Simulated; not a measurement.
# Ta: the change of pressure with volume scale

Periodic Kohn-Sham DFT of a crystal at fixed atoms, scaled to volume_scale times the given cell; pressure positive in compression, energy less spherical unpolarised free atoms, largest_vzz the field gradient of largest size among the nuclei. The results are calculated, by an electronic-structure code.

The cell before it is scaled or strained (space group Fm-3m, No. 225):
```
cell vectors (Å)
   0.0000     2.1100     2.1100
   2.1100     0.0000     2.1100
   2.1100     2.1100     0.0000
atoms (fractions of the cell vectors)
Ta  0.00000  0.00000  0.00000
```

Settings of every row: method frozen-core PAW; functional PBE; relativity scalar; k mesh 15x15x15; filling fermi-dirac; smearing width 0.08 eV; wave cutoff 420 eV; paw set soft_2.

Atom start moment: 0 on all atoms.

Limits: no spin-orbit coupling on heavy atoms.

| row | volume scale | V (Å³/atom) | pressure (GPa) |
| --- | --- | --- | --- |
| 1 | 0.94 | 17.661 | 13.83 |
| 2 | 0.96 | 18.036 | 8.978 |
| 3 | 0.98 | 18.412 | 4.567 |
| 4 | 0.99 | 18.6 | ? |
| 5 | 1 | 18.788 | 0.556 |
| 6 | 1.01 | 18.976 | -1.313 |
| 7 | 1.04 | 19.539 | -6.423 |

Question: what pressure should row 4 give?

Worked fit of pressure. Take u = (V_r/V)^(2/3) − 1 with V_r = 18.6 Å³ an atom, which is twice the finite (Eulerian) strain; such expansions in the strain, on which the Birch-Murnaghan equation of state is built, carry the rest volume and the bulk modulus. The shown rows have u = 0.03514, 0.02074, 0.0068, -0.00668, -0.01325, -0.0323. Least squares give pressure = 2.5129 + 297.459 × u + 670.83 × u² + 828 × u³ GPa; a parabola predicts inner rows, each left out in turn, worse (root mean square 0.01 against 0.00064 GPa). All shown rows lie on it to the printed digit. The pressure vanishes at u = -0.0086, or V = 18.84 Å³ an atom, and there the bulk modulus at fixed shape and fractions is B = −V dP/dV = (2/3)(1 + u) dP/du = 189 GPa. The withheld row has u = 0, so the fit gives 2.5129 + 297.459 × (0) + 670.83 × (0)² + 828 × (0)³ = 2.513 GPa.

The calculation gave 2.514 GPa. The fit lies 0.001 GPa (0.0049 % of the column's range) below it, one unit of the last digit.

Timing: 7 timed runs behind this took 1.7 to 7.5 s of wall time each (median 1.9 s), on one thread of Intel Xeon 6975P-C (Granite Rapids), where recorded. Some hosts were shared, and the program was a development build.
